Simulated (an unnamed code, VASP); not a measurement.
# H7ClO3 in VASP and in the unnamed code

```
H Cl O
1.0
     3.73612   -5.01784    0.00000
     3.73612    5.01784    0.00000
    -3.65858    0.00000    5.58291
H Cl O
14 2 6
Direct
  0.19542 0.17953 0.55406
  0.31756 0.07693 0.39778
  0.17953 0.19542 0.05406
  0.07693 0.31756 0.89778
  0.82160 0.68964 0.76075
  0.53498 0.46568 0.62020
  0.46568 0.53498 0.12020
  0.68964 0.82160 0.26075
  0.48391 0.05098 0.72387
  0.59078 0.78921 0.72427
  0.43240 0.93332 0.89102
  0.05098 0.48391 0.22387
  0.78921 0.59078 0.22427
  0.93332 0.43240 0.39102
  0.85730 0.17899 0.52523
  0.17899 0.85730 0.02523
  0.35912 0.19033 0.56200
  0.19033 0.35912 0.06200
  0.64456 0.63669 0.64587
  0.63669 0.64456 0.14587
  0.55036 0.97802 0.82685
  0.97802 0.55036 0.32685
```

Alike in both runs: task electric field gradients; functional r2SCAN; k mesh 4 × 4 × 4; occupations fermi-dirac, width 0.02 eV; no spin polarisation.

|  | VASP | unnamed code |
| --- | --- | --- |
| version | VASP 6.6.1 | unnamed code |
| potentials or method | VASP PAW PBE potentials, release 64 (H, Cl, O) | plane-wave PAW, scalar-relativistic |
| plane-wave cutoff (eV) | 520 | 500 |
| valence electrons in the cell | 64 | 64 |

```tsv
	VASP	unnamed code	unnamed code less VASP
gap on the k mesh at the Fermi level (eV)	5.90	5.89	-0.012
pressure (GPa)	0.0	0.1	+0.12
largest component of the traceless stress (GPa)	0.01	0.07	+0.057
rms of the force components (eV/Å)	0.009	0.056	+0.0467
Vzz of the field gradient on the site that differs most (V/Å²)	-125.8	-129.1	-3.37
```

Atom by atom the forces differ by 0.059 eV/Å (rms over components).

Caveats: the PAW data sets were made with another functional, which shifts forces and pressure a little (VASP). r2SCAN opens gaps a little over a GGA but as a rule still falls short of measured ones.

Run times:

- unnamed code: 74 s of wall time on 1 thread of an Arm Neoverse V1, started by `dft run input.yaml --threads 1 --pin off --max-ram 2560MiB --backend cpu --events-out ev --progress --plain --runs-dir out`.

Each time is that of a single run on a host shared with other jobs, which can slow it. A run may also have computed things that aren't shown. The unnamed code was a development build. These times show the scale of the cost.
